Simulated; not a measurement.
# Sr2CdPt2: computed properties

Theory: DFT PBE, scalar-relativistic, plane waves, PAW.

Settings: cutoff 420 eV, Γ-centred mesh 10×10×10 on the computed 5-atom cell, Gaussian smearing of 0.10 eV; no spin polarisation.

The structure is relaxed at this level of theory with its symmetry kept.

```yaml
crystal:
  lattice:
    - [-2.29044, 3.01567, 4.61316]
    - [2.29044, -3.01567, 4.61316]
    - [2.29044, 3.01567, -4.61316]
  atoms:
    - { symbol: Sr, position: [0.70082, 0.20082, 0.50000] }
    - { symbol: Sr, position: [0.29918, 0.79918, 0.50000] }
    - { symbol: Cd, position: [0.00000, 0.00000, 0.00000] }
    - { symbol: Pt, position: [0.72585, 0.50000, 0.22585] }
    - { symbol: Pt, position: [0.27415, 0.50000, 0.77415] }
```

* Space group: Immm (No. 71)
* Volume per atom: 25.49 Å³
* Formation energy from the elements' standard states (uncorrected): -0.741 eV/atom
* Kohn–Sham band gap: none (metal)
* Density of states at the Fermi level: 2.48 states/eV per cell
* Bader charges (e): Sr (2 in the cell) 1.29, Cd (1 in the cell) -0.06, Pt (2 in the cell) -1.25

Spin-orbit coupling is left out, which matters for the bands of heavy elements.

Cost: 4 timed runs behind this needed 2.9 s to 3.8 min of wall time each, on one thread (processor not recorded). Among them: PBE single point, 3.8 min. The program was a development build.
